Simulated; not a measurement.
CoPd:

```
Pd Co
1.0
     1.34593    0.77707    4.29392
    -1.34593    0.77707    4.29392
     0.00000   -1.55415    4.29392
Pd Co
1 1
Direct
  0.50000 0.50000 0.50000
  0.00000 0.00000 0.00000
```

The cell comes from a database or a generator and needn't be the stable form of this composition.

Base run:

| Quantity | Value |
| --- | --- |
| Program | unnamed code |
| Functional | PBEsol |
| Potentials or basis | built-in PAW |
| Cutoff | 420 eV (not typed: the program's choice for these potentials) |
| k mesh | 11 × 11 × 11 |
| Occupations | fermi-dirac, width 0.05 eV |
| Spin | collinear spin, ferromagnetic start |
| Starting moments | [0.0, 3.5] μB |

Its results: band gap on the k mesh none (metal or under the smearing width); pressure -10.1 GPa.

Q: After a change of settings the same cell gave: band gap on the k mesh none (metal or under the smearing width); pressure -15.4 GPa. Which change was it?
A. spin from collinear spin, ferromagnetic start to no spin polarisation
B. spin from collinear spin, ferromagnetic start to collinear spin, random start; moments at the start from [0.0, 3.5] to [0.0, 1.82]
C. moments at the start from [0.0, 3.5] to [0.0, 2.0]

A: A.

Caveats: the PAW data sets come from PBE, with cores solved anew for the run's functional, which leaves a small shift of forces and pressure.

Cost: 4 timed runs behind this (PBEsol single point; inputs of 2 atoms) took 1.6 to 10 s of wall time each, on 2 threads of Intel Xeon Platinum 8488C (Sapphire Rapids). Launch command: `dft run input.yaml --threads 2 --pin off --max-ram 5632MiB --backend cpu --events-out ev --progress --plain --runs-dir out`. The hosts were shared, and the program was a development build.
